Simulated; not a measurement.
# BeCo: magnetic orders on spinors

Which arrangement of moments is lowest in this cell of BeCo? Methods of the runs shown: PAW and LAPW. Its runs: parallel moments (PAW); parallel moments on spinors (PAW and LAPW); moments marked - in +- held at 45 degrees to the others (PAW and LAPW); moments marked - in +- held at 90 degrees to the others (PAW); moments marked - in +- held at 135 degrees to the others (PAW); moments start +- on spinors (PAW and LAPW).

Program: an electronic-structure code. Level of theory: DFT PBE, with the methods named in each step. These are calculated values, not measurements.

### 1 The starting structure

Symmetry: Pm-3m, No. 221, cubic system. Conventional cell: a = 2.606 Å, b = 2.606 Å, c = 2.606 Å, α = 90.00°, β = 90.00°, γ = 90.00°. Around Be (site symmetry m-3m) lie 8 Co at 2.26 Å. Around Co (site symmetry m-3m) lie 8 Be at 2.26 Å.

As a file:

```
Be Co
1.0
     2.60600    0.00000    0.00000
     0.00000    2.60600    0.00000
     0.00000    0.00000    5.21200
Be Co
2 2
Direct
  0.00000 0.00000 0.00000
  0.00000 0.00000 0.50000
  0.50000 0.50000 0.25000
  0.50000 0.50000 0.75000
```

In patterns such as +-, the signs follow the magnetic atoms in the order of the input.

Atoms are numbered in the order of the input: Be1, Be2, Co3, Co4.

### 2 Parallel moments, PAW

The input, input.yaml:

```yaml
crystal:
  lattice:
    - [2.606, 0.0, 0.0]
    - [0.0, 2.606, 0.0]
    - [0.0, 0.0, 5.212]
  atoms:
    - { symbol: Be, position: [0.0, 0.0, 0.0] }
    - { symbol: Be, position: [0.0, 0.0, 0.5] }
    - { symbol: Co, position: [0.5, 0.5, 0.25], spin: 2.0 }
    - { symbol: Co, position: [0.5, 0.5, 0.75], spin: 2.0 }
magnetization:
  spin_polarized: true
kpoints:
  mp_grid: { grid: [11, 11, 6] }
scf:
  occupations: { method: fermi_dirac, width: 0.05 }
  lower_state_search: "off"
hamiltonian:
  xc: pbe
  pseudopotentials: { kind: paw }
output:
  forces: true
  stress: true
  eigenvalues: true
```

Command:

```
$ dft run input.yaml --threads 2 --pin off --max-ram 6144MiB --backend cpu --events-out ev --progress --plain --runs-dir out
```

Output, cut to the lines that bear on the results:

```text
[...]
Pseudopotentials: kind: paw
Pseudopotential: Be, paw, valence charge 2, recommended cutoff 420 eV (normal)
Pseudopotential: Co, paw, valence charge 17, recommended cutoff 420 eV (normal)
Functional definition: PBE
[...]
Crystal: 4 atoms, lattice volume = 35.396 Å³
Basis set: ecut = 420 eV, 677 PW (Γ), exchange–correlation on 36×36×72 points (8 copies of the dense FFT grid, shifted against one another)
Bands: 26, of which v1, the nominal top of the filled ones, is band 19 counted from 1 (18 counted from 0)
Symmetry: 32 space group operations
Space group: Pm-3m (ITA 221), of the structure as read, at distance tolerance 3.3e-5 Å
Magnetic group: BNS 221.92 (UNI 1594), of the structure as read, at distance tolerance 3.3e-5 Å
k-points: 84 of 726
[...]
Starting moments: Σ|m| = 4 μB on 2 of 4 sites
[...]
SCF iter   1: F=—  HF=-10438.594454 eV  |F-HF|=—  |Δ(HF+E_count)|=         —  Δρ=1.13e-1 (↑1.13e-1 ↓5.47e-2)  dr2=9.20e-1  dr2_m=2.19e0  M=1.885 μB ∫|m|=2.303 μB  β_m=0.30  ethr=2.39e-3  ⟨swp⟩=1.0  Hψ=23252  notcnv=0
[...]
spin=Collinear: Kerker preconditioning applied to the charge; magnetization (m = ρ↑ − ρ↓) channel mixes plain (no charge-response kernel on spin).
[...]
spin-set hold released at iteration 7 (site moments contracting): the magnetisation degrees of freedom join the quasi-Newton model from the next iteration; the mixer history was flushed
[...]
SCF iter  17: F=-10439.031797 eV  HF=-10439.031797 eV  |F-HF|=6.98e-10  |Δ(HF+E_count)|=  1.09e-10  Δρ=1.65e-6 (↑6.29e-7 ↓1.65e-6)  dr2=1.05e-9  dr2_m=1.01e-10  M=0.801 μB ∫|m|=0.940 μB  ethr=2.91e-11  ⟨swp⟩=2.0  Hψ=11964  notcnv=0
[...]
SCF converged after 17 iterations
Magnetization: 0.8014 μB (19.4007 up, 18.5993 down)
Absolute magnetization: 0.9404 μB (∫|ρ↑−ρ↓|, with the PAW one-centre terms)
Spin contamination: 0.0060 ħ² per cell (⟨S²⟩ above its minimum at these occupations)
Per-site moments (μB) at R_I (Å): [(-0.020890218694878077, 0.9309556584331771), (-0.020890218694878077, 0.9309556584331771), (0.42649213372585104, 0.9309556584331771), (0.42649213372585104, 0.9309556584331771)]
Free energy (F): -10439.031797 eV
[...]
E sigma→0 (E₀):  -10439.015436 eV
Entropy (-TS):   -0.032722 eV (-8.181 meV/atom)
Fermi energy:    14.421962 eV
[...]
--- Forces (eV/Å), atoms counted from 1 ---
  atom   1  Be    -0.00000000    -0.00000000     0.00000000
  atom   2  Be     0.00000000    -0.00000000     0.00000000
  atom   3  Co     0.00000000     0.00000000     0.00000000
  atom   4  Co     0.00000000     0.00000000     0.00000000
[...]
--- Stress (GPa, compression-positive) ---
       -2.841666      -0.000000       0.000000
        0.000000      -2.841666       0.000000
        0.000000       0.000000      -2.883238
  P = ⅓ Tr σ = -2.8555 GPa (-28.555 kbar)
--- Band table (eV; the first three rows and the last of 168) ---
  k-point 0 ↑: bands = ["-80.2930", "-80.2827", "-43.6259", "-43.5273", "-43.5273", "-43.5178", "-43.5178", "-43.5149", "4.8713", "8.4483", "10.2607", "11.6314", "11.6487", "12.1088", "12.9701", "12.9701", "14.1388", "14.1388", "14.1389", "14.2352", "15.6493", "22.0420", "22.0422", [...]
[...]
```

It took 6.6 s on 2 threads of Arm Neoverse V2, shared host; peak memory 0.38 GiB.

Result: total moment 0.80 μB; site moments Be1 -0.02, Be2 -0.02, Co3 0.43, Co4 0.43 μB; pressure -2.86 GPa; no gap.

### 3 Parallel moments on spinors, PAW

The input, input.yaml:

```yaml
crystal:
  lattice:
    - [2.606, 0.0, 0.0]
    - [0.0, 2.606, 0.0]
    - [0.0, 0.0, 5.212]
  atoms:
    - { symbol: Be, position: [0.0, 0.0, 0.0] }
    - { symbol: Be, position: [0.0, 0.0, 0.5] }
    - { symbol: Co, position: [0.5, 0.5, 0.25], spin: 0.4, spin_axis: [0.0, 0.0, 1.0] }
    - { symbol: Co, position: [0.5, 0.5, 0.75], spin: 0.4, spin_axis: [0.0, 0.0, 1.0] }
magnetization:
  noncollinear: true
kpoints:
  mp_grid: { grid: [11, 11, 6] }
scf:
  occupations: { method: fermi_dirac, width: 0.05 }
  lower_state_search: "off"
hamiltonian:
  xc: pbe
  pseudopotentials: { kind: paw }
output:
  eigenvalues: false
  write_density: true
  write_potential: true
  elf: true
  volumetric_format: npy
```

Command:

```
$ dft run input.yaml --threads 2 --pin off --max-ram 6144MiB --backend cpu --events-out ev --progress --plain --runs-dir out
```

Output, cut to the lines that bear on the results:

```text
settings of this run that can trade accuracy for cost: output.eigenvalues: false. Do not mix this run's numbers with those of runs without the same settings; the input reference describes each key
[...]
[... 4 set-up lines as earlier in the session ...]
[...]
Crystal: 4 atoms, lattice volume = 35.396 Å³
Basis set: ecut = 420 eV, 677 PW (Γ)
Bands: 46, of which v1, the nominal top of the filled ones, is band 38 counted from 1 (37 counted from 0)
Symmetry: 32 space group operations + 32 with time reversal
[...]
Magnetization: |M| = 0.8013 μB,  M = (+0.0000, +0.0000, +0.8013) μB
Absolute magnetization: 0.9404 μB (∫|m|, with the PAW one-centre terms)
Moment direction: held on its axis by an average over the rotations of spin about it
  site 0: m = (+0.0000, +0.0000, -0.0209) μB, |m| = 0.0209 μB  (R = 0.93 Å)
  site 1: m = (+0.0000, +0.0000, -0.0209) μB, |m| = 0.0209 μB  (R = 0.93 Å)
  site 2: m = (+0.0000, +0.0000, +0.4265) μB, |m| = 0.4265 μB  (R = 0.93 Å)
  site 3: m = (+0.0000, +0.0000, +0.4265) μB, |m| = 0.4265 μB  (R = 0.93 Å)
Free energy (F): -10439.031948 eV
[...]
E sigma→0 (E₀):  -10439.015586 eV
Entropy (-TS):   -0.032723 eV (-8.181 meV/atom)
Fermi energy:    14.422033 eV
[...]
settings of this run that can trade accuracy for cost: output.eigenvalues: false. Do not mix this run's numbers with those of runs without the same settings; the input reference describes each key
```

It took 23 s on 2 threads of Arm Neoverse V2, shared host; peak memory 0.48 GiB.

Read from it: total moment 0.80 μB; moments (x, y, z) Co3 (0.00, 0.00, 0.43), Co4 (0.00, 0.00, 0.43) μB.

Density in a lattice plane of the grid's cell (edges 2.61 and 5.21 Å, at 0.000 of the third edge), which holds Be.

Values in e/Å³, 12 rows by 6 columns:
```
0.20 0.25 0.27 0.26 0.27 0.25
0.26 0.27 0.29 0.30 0.29 0.27
0.25 0.26 0.30 0.33 0.30 0.26
0.26 0.27 0.29 0.30 0.29 0.27
0.20 0.25 0.27 0.26 0.27 0.25
0.06 0.20 0.26 0.25 0.26 0.20
0.20 0.25 0.27 0.26 0.27 0.25
0.26 0.27 0.29 0.30 0.29 0.27
0.25 0.26 0.30 0.33 0.30 0.26
0.26 0.27 0.29 0.30 0.29 0.27
0.20 0.25 0.27 0.26 0.27 0.25
0.05 0.20 0.26 0.24 0.26 0.20
```
Columns run along the first of these edges and rows up along the second, over one cell in 6 and 12 even steps from the bottom left corner. Atoms in the plane (fractional): Be at (0.00, 0.00), Be at (0.00, 0.50).

ELF in the same plane.

Ten even steps from ' ' (0.00) to '@' (0.50):
```
    ::**@@@@@@@@@@**::  
::--**%%@@%%%%%%@@%%**--
%%%%@@@@%%%%##%%%%@@@@%%
@@@@@@%%%%######%%%%@@@@
@@@@%%%%##########%%%%@@
@@@@@@%%##########%%@@@@
##%%@@@@%%%%##%%%%@@@@%%
::--**%%@@%%%%%%@@%%**--
    ::**@@@@@@@@@@**::  
    ..++@@@@@@@@@@++..  
    ::**@@@@@@@@@@**::  
::--**%%@@%%%%%%@@%%**--
##%%@@@@%%%%##%%%%@@@@%%
@@@@@@%%##########%%@@@@
@@@@%%%%##########%%%%@@
@@@@@@%%%%######%%%%@@@@
%%%%@@@@%%%%##%%%%@@@@%%
::--**%%@@%%%%%%@@%%**--
    ::**@@@@@@@@@@**::  
    ..++@@@@@@@@@@++..  
```
Columns run along the first of these edges and rows up along the second, over one cell in 12 and 20 even steps from the bottom left corner. Atoms in the plane (fractional): Be at (0.00, 0.00), Be at (0.00, 0.50).

Both are smooth fields of the valence electrons: close to the nuclei they are not physical.

Maxima of ELF outside the ion cores: 0.50 on the Be–Be line, 1.1 Å from Be; 0.48 in the shell around Be, 0.9 Å from Be; 0.47 beside Be, off the lines to its neighbours, 1.0 Å from Be.

### 4 Parallel moments on spinors, LAPW

input.yaml, as its differences from that of step 3:

```diff
@@ -19,8 +19,4 @@
   xc: pbe
-  pseudopotentials: { kind: paw }
+  pseudopotentials: { kind: all_electron, lapw: { basis_error: 0.0005 } }
 output:
   eigenvalues: false
-  write_density: true
-  write_potential: true
-  elf: true
-  volumetric_format: npy
```

Command:

```
$ dft run input.yaml --threads 2 --pin off --max-ram 6144MiB --backend cpu --events-out ev --progress --plain --runs-dir out
```

Output, cut to the lines that bear on the results:

```text
settings of this run that can trade accuracy for cost: output.eigenvalues: false. Do not mix this run's numbers with those of runs without the same settings; the input reference describes each key
LAPW: plane waves up to 8.849 Å⁻¹, error target 5.0e-4 eV per atom; small_component_spin mean_spin; Be in spheres of 0.954 Å, 4 of its electrons in bands, Dirac shells []; Co in spheres of 1.303 Å, 17 of its electrons in bands, Dirac shells []
[...]
Pseudopotentials: kind: all_electron
Pseudopotential: Be, LAPW, valence charge 4, Koelling and Harmon's equation, gaussian nucleus
Pseudopotential: Co, LAPW, valence charge 17, Koelling and Harmon's equation, gaussian nucleus
[... 1 set-up line as earlier in the session ...]
[...]
Crystal: 4 atoms, lattice volume = 35.396 Å³
Basis set: ecut = 298.37173172666803 eV, 419 PW (Γ), exchange–correlation at level 2
[...]
Magnetization: |M| = 0.8016 μB,  M = (-0.0000, -0.0000, +0.8016) μB
Absolute magnetization: 0.9396 μB (∫|m|)
Moment direction: held on its axis by an average over the rotations of spin about it
  site 0: m = (+0.0000, +0.0000, -0.0177) μB, |m| = 0.0177 μB  (R = 0.95 Å)
  site 1: m = (+0.0000, +0.0000, -0.0177) μB, |m| = 0.0177 μB  (R = 0.95 Å)
  site 2: m = (-0.0000, +0.0000, +0.4337) μB, |m| = 0.4337 μB  (R = 1.30 Å)
  site 3: m = (-0.0000, +0.0000, +0.4337) μB, |m| = 0.4337 μB  (R = 1.30 Å)
Free energy (F): -76640.184328 eV
[...]
E sigma→0 (E₀):  -76640.167966 eV
Entropy (-TS):   -0.032724 eV (-8.181 meV/atom)
Fermi energy:    14.883593 eV
[...]
settings of this run that can trade accuracy for cost: output.eigenvalues: false. Do not mix this run's numbers with those of runs without the same settings; the input reference describes each key
```

Wall time 3 min (2 threads of Arm Neoverse V2, shared host); peak memory 1.2 GiB.

Read from it: total moment 0.80 μB; moments (x, y, z) Co3 (0.00, 0.00, 0.43), Co4 (0.00, 0.00, 0.43) μB.

### 5 Moments marked - in +- held at 45 degrees to the others, PAW

The input, input.yaml:

```yaml
crystal:
  lattice:
    - [2.606, 0.0, 0.0]
    - [0.0, 2.606, 0.0]
    - [0.0, 0.0, 5.212]
  atoms:
    - { symbol: Be, position: [0.0, 0.0, 0.0] }
    - { symbol: Be, position: [0.0, 0.0, 0.5] }
    - { symbol: Co, position: [0.5, 0.5, 0.25], spin: 0.4, spin_axis: [0.0, 0.0, 1.0] }
    - { symbol: Co, position: [0.5, 0.5, 0.75], spin: 0.4, spin_axis: [0.70710678, 0.0, 0.70710678] }
magnetization:
  noncollinear: true
  spin_locking: { lock_directions: true }
kpoints:
  mp_grid: { grid: [11, 11, 6] }
scf:
  occupations: { method: fermi_dirac, width: 0.05 }
  max_iter: 150
  lower_state_search: "off"
hamiltonian:
  xc: pbe
  pseudopotentials: { kind: paw }
output:
  eigenvalues: false
```

Command:

```
$ dft run input.yaml --threads 2 --pin off --max-ram 6144MiB --backend cpu --events-out ev --progress --plain --runs-dir out
```

Output, cut to the lines that bear on the results:

```text
settings of this run that can trade accuracy for cost: output.eigenvalues: false. Do not mix this run's numbers with those of runs without the same settings; the input reference describes each key
[...]
[... 4 set-up lines as earlier in the session ...]
[...]
Crystal: 4 atoms, lattice volume = 35.396 Å³
Basis set: ecut = 420 eV, 677 PW (Γ)
Bands: 46, of which v1, the nominal top of the filled ones, is band 38 counted from 1 (37 counted from 0)
[... 1 set-up line as earlier in the session ...]
[...]
  site 1: m = (-0.0067, -0.0000, -0.0161) μB, |m| = 0.0175 μB  (R = 0.93 Å)
  site 2: m = (+0.0006, +0.0000, +0.4040) μB, |m| = 0.4040 μB  (R = 0.93 Å)
  site 3: m = (+0.2852, -0.0000, +0.2861) μB, |m| = 0.4040 μB  (R = 0.93 Å)
--- Magnetisation constraints (ε_frz = 1.0e-4 eV) ---
  site  kind           target                            achieved (μB)             |Δ|max (μB)  g (eV/μB)                     λ_eff  esc  ok   flags
  2     per_site_axis  ê (+0.000, +0.000, +1.000) ≥0.00  (+0.001, +0.000, +0.404)  6.18e-4      (+2.3e-2, +5.6e-45, +0.0e0)   1.000  0    yes
  3     per_site_axis  ê (+0.707, +0.000, +0.707) ≥0.00  (+0.285, -0.000, +0.286)  4.37e-4      (-1.6e-2, -5.6e-45, +1.6e-2)  1.000  0    yes
Free energy (F): -10439.027941 eV
[...]
E sigma→0 (E₀):  -10439.011421 eV
Entropy (-TS):   -0.033041 eV (-8.260 meV/atom)
Fermi energy:    14.411251 eV
[...]
settings of this run that can trade accuracy for cost: output.eigenvalues: false. Do not mix this run's numbers with those of runs without the same settings; the input reference describes each key
```

Run time: 37 s. Hardware: 2 threads of Arm Neoverse V2, shared host; peak memory 0.48 GiB.

Read from it: total moment 0.71 μB; moments (x, y, z) Co3 (0.00, 0.00, 0.40), Co4 (0.29, 0.00, 0.29) μB.

### 6 Moments marked - in +- held at 45 degrees to the others, LAPW

input.yaml, as its differences from that of step 5:

```diff
@@ -21,3 +21,3 @@
   xc: pbe
-  pseudopotentials: { kind: paw }
+  pseudopotentials: { kind: all_electron, lapw: { basis_error: 0.0005 } }
 output:
```

Command:

```
$ dft run input.yaml --threads 2 --pin off --max-ram 6144MiB --backend cpu --events-out ev --progress --plain --runs-dir out
```

Output, cut to the lines that bear on the results:

```text
settings of this run that can trade accuracy for cost: output.eigenvalues: false. Do not mix this run's numbers with those of runs without the same settings; the input reference describes each key
LAPW: plane waves up to 8.849 Å⁻¹, error target 5.0e-4 eV per atom; small_component_spin mean_spin; Be in spheres of 0.954 Å, 4 of its electrons in bands, Dirac shells []; Co in spheres of 1.303 Å, 17 of its electrons in bands, Dirac shells []
[...]
[... 4 set-up lines as earlier in the session ...]
[...]
Crystal: 4 atoms, lattice volume = 35.396 Å³
Basis set: ecut = 298.37173172666803 eV, 419 PW (Γ), exchange–correlation at level 2
[...]
  site 1: m = (-0.0067, +0.0000, -0.0161) μB, |m| = 0.0174 μB  (R = 0.93 Å)
  site 2: m = (+0.0006, -0.0000, +0.4043) μB, |m| = 0.4043 μB  (R = 0.93 Å)
  site 3: m = (+0.2854, -0.0000, +0.2863) μB, |m| = 0.4043 μB  (R = 0.93 Å)
--- Magnetisation constraints (ε_frz = 1.0e-4 eV) ---
  site  kind           target                            achieved (μB)             |Δ|max (μB)  g (eV/μB)                     λ_eff  esc  ok   flags
  2     per_site_axis  ê (+0.000, +0.000, +1.000) ≥0.00  (+0.001, +0.000, +0.404)  6.30e-4      (+2.3e-2, -5.0e-60, +0.0e0)   1.000  0    yes
  3     per_site_axis  ê (+0.707, +0.000, +0.707) ≥0.00  (+0.285, +0.000, +0.286)  4.45e-4      (-1.6e-2, +5.0e-60, +1.6e-2)  1.000  0    yes
Free energy (F): -76640.180317 eV
[...]
E sigma→0 (E₀):  -76640.163802 eV
Entropy (-TS):   -0.033030 eV (-8.257 meV/atom)
Fermi energy:    14.872833 eV
[...]
settings of this run that can trade accuracy for cost: output.eigenvalues: false. Do not mix this run's numbers with those of runs without the same settings; the input reference describes each key
```

Wall time 5.4 min (2 threads of Arm Neoverse V2, shared host); peak memory 1.2 GiB.

Result: total moment 0.71 μB; moments (x, y, z) Co3 (0.00, 0.00, 0.40), Co4 (0.29, 0.00, 0.29) μB.

### 7 Moments marked - in +- held at 90 degrees to the others, PAW

input.yaml, as its differences from that of step 6:

```diff
@@ -9,3 +9,3 @@
     - { symbol: Co, position: [0.5, 0.5, 0.25], spin: 0.4, spin_axis: [0.0, 0.0, 1.0] }
-    - { symbol: Co, position: [0.5, 0.5, 0.75], spin: 0.4, spin_axis: [0.70710678, 0.0, 0.70710678] }
+    - { symbol: Co, position: [0.5, 0.5, 0.75], spin: 0.4, spin_axis: [1.0, 0.0, 0.0] }
 magnetization:
@@ -21,3 +21,3 @@
   xc: pbe
-  pseudopotentials: { kind: all_electron, lapw: { basis_error: 0.0005 } }
+  pseudopotentials: { kind: paw }
 output:
```

Command:

```
$ dft run input.yaml --threads 2 --pin off --max-ram 6144MiB --backend cpu --events-out ev --progress --plain --runs-dir out
```

Output, cut to the lines that bear on the results:

```text
settings of this run that can trade accuracy for cost: output.eigenvalues: false. Do not mix this run's numbers with those of runs without the same settings; the input reference describes each key
[...]
[... 4 set-up lines as earlier in the session ...]
[...]
Crystal: 4 atoms, lattice volume = 35.396 Å³
Basis set: ecut = 420 eV, 677 PW (Γ)
Bands: 46, of which v1, the nominal top of the filled ones, is band 38 counted from 1 (37 counted from 0)
[... 1 set-up line as earlier in the session ...]
[...]
  site 1: m = (-0.0063, -0.0000, -0.0063) μB, |m| = 0.0089 μB  (R = 0.93 Å)
  site 2: m = (-0.0002, +0.0000, +0.3192) μB, |m| = 0.3192 μB  (R = 0.93 Å)
  site 3: m = (+0.3192, -0.0000, -0.0002) μB, |m| = 0.3192 μB  (R = 0.93 Å)
--- Magnetisation constraints (ε_frz = 1.0e-4 eV) ---
  site  kind           target                            achieved (μB)             |Δ|max (μB)  g (eV/μB)                  λ_eff  esc  ok   flags
  2     per_site_axis  ê (+0.000, +0.000, +1.000) ≥0.00  (-0.000, +0.000, +0.319)  2.12e-4      (+2.8e-2, +0.0e0, +0.0e0)  1.000  0    yes
  3     per_site_axis  ê (+1.000, +0.000, +0.000) ≥0.00  (+0.319, +0.000, -0.000)  2.12e-4      (+0.0e0, +0.0e0, +2.8e-2)  1.000  0    yes
Free energy (F): -10439.019825 eV
[...]
E sigma→0 (E₀):  -10439.002054 eV
Entropy (-TS):   -0.035541 eV (-8.885 meV/atom)
Fermi energy:    14.384044 eV
[...]
settings of this run that can trade accuracy for cost: output.eigenvalues: false. Do not mix this run's numbers with those of runs without the same settings; the input reference describes each key
```

Run time: 38 s. Hardware: 2 threads of Arm Neoverse V2, shared host; peak memory 0.48 GiB.

Read from it: total moment 0.43 μB; moments (x, y, z) Co3 (0.00, 0.00, 0.32), Co4 (0.32, 0.00, 0.00) μB.

### 8 Moments marked - in +- held at 135 degrees to the others, PAW

input.yaml, as its differences from that of step 7:

```diff
@@ -9,3 +9,3 @@
     - { symbol: Co, position: [0.5, 0.5, 0.25], spin: 0.4, spin_axis: [0.0, 0.0, 1.0] }
-    - { symbol: Co, position: [0.5, 0.5, 0.75], spin: 0.4, spin_axis: [1.0, 0.0, 0.0] }
+    - { symbol: Co, position: [0.5, 0.5, 0.75], spin: 0.4, spin_axis: [0.70710678, 0.0, -0.70710678] }
 magnetization:
```

Command:

```
$ dft run input.yaml --threads 2 --pin off --max-ram 6144MiB --backend cpu --events-out ev --progress --plain --runs-dir out
```

Output, cut to the lines that bear on the results:

```text
settings of this run that can trade accuracy for cost: output.eigenvalues: false. Do not mix this run's numbers with those of runs without the same settings; the input reference describes each key
[...]
[... 4 set-up lines as earlier in the session ...]
[...]
Crystal: 4 atoms, lattice volume = 35.396 Å³
Basis set: ecut = 420 eV, 677 PW (Γ)
Bands: 46, of which v1, the nominal top of the filled ones, is band 38 counted from 1 (37 counted from 0)
[... 1 set-up line as earlier in the session ...]
[...]
  site 1: m = (-0.0024, +0.0000, -0.0010) μB, |m| = 0.0026 μB  (R = 0.93 Å)
  site 2: m = (+0.0062, +0.0000, +0.1938) μB, |m| = 0.1939 μB  (R = 0.93 Å)
  site 3: m = (+0.1414, -0.0000, -0.1327) μB, |m| = 0.1939 μB  (R = 0.93 Å)
--- Magnetisation constraints (ε_frz = 1.0e-4 eV) ---
  site  kind           target                            achieved (μB)             |Δ|max (μB)  g (eV/μB)                     λ_eff  esc  ok   flags
  2     per_site_axis  ê (+0.000, +0.000, +1.000) ≥0.00  (+0.006, -0.000, +0.194)  6.15e-3      (+1.2e-2, -1.8e-46, +0.0e0)   1.000  0    yes
  3     per_site_axis  ê (+0.707, +0.000, -0.707) ≥0.00  (+0.141, +0.000, -0.133)  4.35e-3      (+8.7e-3, +1.8e-46, +8.7e-3)  1.000  0    yes
Free energy (F): -10439.015826 eV
[...]
E sigma→0 (E₀):  -10438.996335 eV
Entropy (-TS):   -0.038983 eV (-9.746 meV/atom)
Fermi energy:    14.362324 eV
[...]
settings of this run that can trade accuracy for cost: output.eigenvalues: false. Do not mix this run's numbers with those of runs without the same settings; the input reference describes each key
```

Wall time 28 s (2 threads of Arm Neoverse V2, shared host); peak memory 0.48 GiB.

Read from it: total moment 0.16 μB; moments (x, y, z) Co3 (0.01, 0.00, 0.19), Co4 (0.14, 0.00, -0.13) μB.

(Part 1 of 2 ends here.)
